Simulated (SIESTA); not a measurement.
**WO3 under changes of volume**

One of the cells (13.785 Å³/atom); the others are scaled copies at fixed shape and fractional positions:

```xyz
4
Lattice="3.8062 0.0000 0.0000 0.0000 3.8062 0.0000 0.0000 0.0000 3.8062" Properties=species:S:1:pos:R:3 pbc="T T T"
W     0.0000    0.0000    0.0000
O     1.9031    0.0000    0.0000
O     0.0000    1.9031    0.0000
O     0.0000    0.0000    1.9031
```

The cell comes from a database or a generator and needn't be the stable form of this composition.

| Item | Value |
| --- | --- |
| Program | SIESTA 5.4.2 |
| Functional | LDA |
| Potentials or basis | PseudoDojo 0.4 standard (LDA files) |
| Basis | DZP (energy shift 0.003 Ry; two zetas on semicore shells) |
| Grid cutoff | 800 Ry |
| Energy shift | 0.003 Ry |
| k mesh | 7 × 7 × 7 |
| Occupations | fermi-dirac, width 0.05 eV |
| Spin | no spin polarisation |

```csv
volume (Å³/atom),energy over the lowest point (meV/atom),pressure (GPa),gap on the mesh (eV)
12.958,50.34,19.3,0.39
13.234,23.04,12.6,0.37
13.510,6.60,6.6,0.35
13.785,0.00,1.2,0.34
14.061,2.17,-3.6,0.32
14.337,?,?,?
14.612,29.34,-11.8,0.29
```

Task: What does the run at 14.337 Å³/atom give?

Result: Energy over the lowest point 12.19 meV/atom; pressure -8.0 GPa; gap on the mesh 0.30 eV.

Worked out: A Birch-Murnaghan fit of order 3 (a polynomial in V^(-2/3)) to the other rows has its minimum at 13.85 Å³/atom with B0 = V·E''(V) = 250 GPa and B' = 4.4. It gives 12.23 meV/atom at 14.337 Å³/atom, against the run's 12.19, and -dE/dV = -8.0 GPa, against -8.0. A straight line through the other rows of the gap, of slope -0.821 eV per unit of ln V, gives 0.30 eV, against the run's 0.30.

Energies are extrapolated to zero smearing.

Caveats: short orbitals over semicore shells can move pressures by several GPa; spin-orbit coupling is left out, which moves the levels of the heavy elements; an odd mesh through Γ misses points on the zone boundary, where band edges often lie; the basis of atomic orbitals isn't converged, which shifts pressures, moduli and gaps.

Run times: 7 timed runs behind this (LDA single point; inputs of 4 atoms) needed 34 to 42 s of wall time each (median 38 s), on one thread of Intel Xeon 6975P-C (Granite Rapids). Launch command of the longest: `siesta < WO3.fdf > WO3.out 2>&1`. The hosts were shared with other jobs.
